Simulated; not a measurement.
KF (Carobbiite): the effect of functional

Crystal: KF (Carobbiite).

```
K F
1.0
     0.00000    2.63574    2.63574
     2.63574    0.00000    2.63574
     2.63574    2.63574    0.00000
K F
1 1
Cartesian
  0.0000 0.0000 0.0000
  2.6357 2.6357 2.6357
```

The cell isn't the ideal one: volume scaled by 0.96.

Alike in all runs:

```yaml
Program: an electronic-structure code
Task: single point
Potentials_or_basis: all-electron LAPW, scalar-relativistic
Basis_error_allowed: 0.001 eV/atom
k_mesh: 9 × 9 × 9
Occupations: fermi-dirac, width 0.05 eV
Spin: no spin polarisation
```

| functional | cutoff | gap on the mesh (eV) | pressure (GPa) |
| --- | --- | --- | --- |
| LDA | 208 eV (chosen from the basis error) | 6.01 | -2.3 |
| PBEsol | 209 eV (chosen from the basis error) | 6.25 | 0.7 |
| r2SCAN | 210 eV (chosen from the basis error) | ? | ? |

Task: What does the run with functional r2SCAN give?

Result: gap on the mesh 7.06 eV; pressure 1.0 GPa.

Caveats: an odd mesh through Γ misses points on the zone boundary, where band edges often lie.

Wall times with 2 atoms in the input: LDA single point, 5.8 s; r2SCAN single point, 6 s; PBEsol single point, 7.1 s. They ran on one thread of AMD EPYC 7R43 (Zen 3). Each time covers all that its run computed. The hosts were shared with other jobs. The program was a development build.
